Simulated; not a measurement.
## SiO2 with La replacing Si — gradients around a point defect

Defect: La replacing Si, cell charge -1, 48 atoms; a supercell of SiO2 (space group P2_13) built from an entry of the Crystallography Open Database (COD), with the ions relaxed around the defect (PBE).

Space group R3:H (No. 146); a = 10.1258, c = 24.8030 Å, γ = 120.00°.

| site | Wyckoff | site symmetry | x | y | z |
| --- | --- | --- | --- | --- | --- |
| Si1 | 3a | 3. | 0.0000 | 0.0000 | 0.8665 |
| Si2 | 3a | 3. | 0.0000 | 0.0000 | 0.3551 |
| Si3 | 9b | 1 | 0.6544 | 0.8554 | 0.7134 |
| Si4 | 9b | 1 | 0.3360 | 0.2270 | 0.5450 |
| La | 3a | 3. | 0.0000 | 0.0000 | 0.5053 |
| Si10 | 3a | 3. | 0.0000 | 0.0000 | 0.9961 |
| Si11 | 9b | 1 | 0.4652 | 0.0184 | 0.5048 |
| Si12 | 9b | 1 | 0.1548 | 0.3453 | 0.3333 |
| O17 | 3a | 3. | 0.0000 | 0.0000 | 0.9315 |
| O18 | 3a | 3. | 0.0000 | 0.0000 | 0.4184 |
| O19 | 9b | 1 | 0.7366 | 0.7727 | 0.6836 |
| O20 | 9b | 1 | 0.3571 | 0.0907 | 0.5168 |
| O25 | 9b | 1 | 0.1984 | 0.8125 | 0.7755 |
| O26 | 9b | 1 | 0.8358 | 0.1078 | 0.6065 |
| O27 | 9b | 1 | 0.2766 | 0.2369 | 0.7096 |
| O28 | 9b | 1 | 0.8927 | 0.5029 | 0.5458 |
| O29 | 9b | 1 | 0.4939 | 0.8089 | 0.6834 |
| O30 | 9b | 1 | 0.2063 | 0.2401 | 0.5140 |
| O31 | 9b | 1 | 0.0407 | 0.1679 | 0.8457 |
| O32 | 9b | 1 | 0.0324 | 0.1648 | 0.3316 |

One atom of each set is listed; the run and its k-mesh use a cell of 48 atoms with edges of 10.13, 10.13, 10.13 Å.

Computed with an electronic-structure code: DFT, PBE, plane waves and PAW, scalar-relativistic, 420 eV cutoff, Γ-centred 2×2×2 k-points, Fermi–Dirac smearing 0.01 eV, cell charge -1.

V_zz is the principal component of the electric field gradient with the largest magnitude, η = (V_xx − V_yy)/V_zz and C_Q = eQV_zz/h.

Moments used: Q(139La) = 206.0 mb; Q(17O) = -25.58 mb. A dash for C_Q marks nuclei without such a moment.

The last gradient column comes from a run on the pure host: its own cell of 24 atoms at the same lattice, PBE, 4×4×4 k-points, ions relaxed with PBE. Small differences can come from the two k-meshes.

Question: What gradients do the nuclei at and around the defect feel?

Answer: The run is not spin-polarised.

| site | atoms alike | distance (Å) | to the next image (Å) | V_zz (10²¹ V/m²) | η | C_Q (MHz) | V_zz (η) in the pure host |
| --- | --- | --- | --- | --- | --- | --- | --- |
| La | 1 | 0.00 | 10.13 | 13.81 | 0.00 | 68.8 | Si -0.15 (0.00) |
| O18 | 1 | 2.16 | 8.46 | 4.67 | 0.00 | -2.89 | 10.60 (0.00) |
| O30 | 3 | 2.29 | 7.87 | 4.21 | 0.25 | -2.61 | 9.68 (0.18) |
| Si4 | 3 | 3.16 | 7.40 | -3.13 | 0.66 | – | 0.40 (0.00) |
| O20 | 3 | 3.27 | 7.02 | 9.74 | 0.19 | -6.02 | 10.60 (0.00) |
| O26 | 3 | 3.47 | 6.72 | 9.16 | 0.26 | -5.67 | 9.68 (0.18) |
| O17 | 1 | 6.28 | 6.28 | 10.38 | 0.00 | -6.42 | 10.60 (0.00) |
| Si10 | 1 | 7.03 | 7.03 | -0.20 | 0.00 | – | -0.15 (0.00) |

The nearest sites are listed, then the nearest (where missing) and the farthest of each element: 8 of 20 sites, with |V_zz| up to 10.75 on the others.

Against the pure host, among the host's own atoms, the gradient tensor moves most on O30 at 2.29 Å, by 8.08 along its most changed direction (V_zz from 9.68 to 4.21); on Si10, the farthest listed (7.03 Å), it moves by 0.04. On Si4 the largest value lies along another axis than in the host, so the two V_zz can't be compared directly.

The impurity has 4 O at 2.16–2.29 Å; also 3 O at 3.27 Å.

The defect repeats with the cell of 48 atoms, so it feels its images. O17 and Si10 lie about as near to a second image as to the first, so V_zz and η there (zeros too) aren't those beside a lone defect. The relaxation keeps the site symmetry 3 of the start, so the impurity can move only along its axis; a start off the site could end lower. A uniform background compensates the cell's charge. Without spin–orbit coupling (the program notes it for La) the gradients can shift by some per cent, and by up to a factor of two, as the program warns.

Timing: of two timed runs behind this (inputs of 24 to 48 atoms), the shorter took 32 s of wall time and the longer 9.7 min, on 1 to 4 threads of Arm Neoverse V2. Launch command of the longer: `dft run input.yaml --threads 1 --pin off --max-ram 3072MiB --backend cpu --events-out ev --progress --plain --runs-dir out`. The machines were shared with other jobs. The program was a development build.
